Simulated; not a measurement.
Crystal: MnAu2.

```xyz
3
Lattice="-1.6815 1.6815 4.2960 1.6815 -1.6815 4.2960 1.6815 1.6815 -4.2960" Properties=species:S:1:pos:R:3 pbc="T T T"
Au    0.0000    0.0000    5.5848
Au    0.0000    0.0000    3.0072
Mn    0.0000    0.0000    0.0000
```

```yaml
Program: an electronic-structure code
Task: relaxation of cell and atoms
Functional: PBEsol
Potentials_or_basis: built-in PAW
Cutoff: "420 eV (not typed: the program's choice for these potentials)"
k_mesh: 11 × 11 × 11
Occupations: fermi-dirac, width 0.05 eV
Spin: collinear spin, ferromagnetic start
Starting_moments: "[0.0, 0.0, 4.0] μB"
```

At the start: volume 16.20 Å³/atom.

Problem. Where does the relaxation end?

Solution. It ends after 6 steps and the volume is 16.00 Å³/atom (-1.2 %); space group I4/mmm (No. 139, to 0.05 Å); moment 3.96 μB per cell.

Step by step:
```csv
step,energy change (eV),largest force (eV/Å),volume (Å³)
1,0.0000,1.9836,48.59
2,-0.1763,0.1166,48.50
3,-0.1795,0.0102,47.91
4,-0.1796,0.0029,48.01
5,-0.1796,0.0014,48.01
6,-0.1794,0.0015,48.01
```

Final structure:
```
CELL_PARAMETERS angstrom
-1.66917 1.66917 4.30839
1.66917 -1.66917 4.30839
1.66917 1.66917 -4.30839
ATOMIC_POSITIONS crystal
Au 0.66084 0.66084 0.00000
Au 0.33916 0.33916 0.00000
Mn 0.00000 0.00000 0.00000
```

Caveat: the plane-wave basis is chosen anew once the cell has moved, so the energies of steps on either side of that aren't comparable; the PAW data sets come from PBE, with cores solved anew for the run's functional, which leaves a small shift of forces and pressure.

The PBEsol cell relaxation behind this (3 atoms in its input) took 2 min of wall time on 2 threads of Arm Neoverse V1, with a peak memory of 0.58 GiB. Command: `dft run input.yaml --threads 2 --pin off --max-ram 5632MiB --backend cpu --events-out ev --progress --plain --runs-dir out`. The host was shared, so the time is rough. The program was a development build.
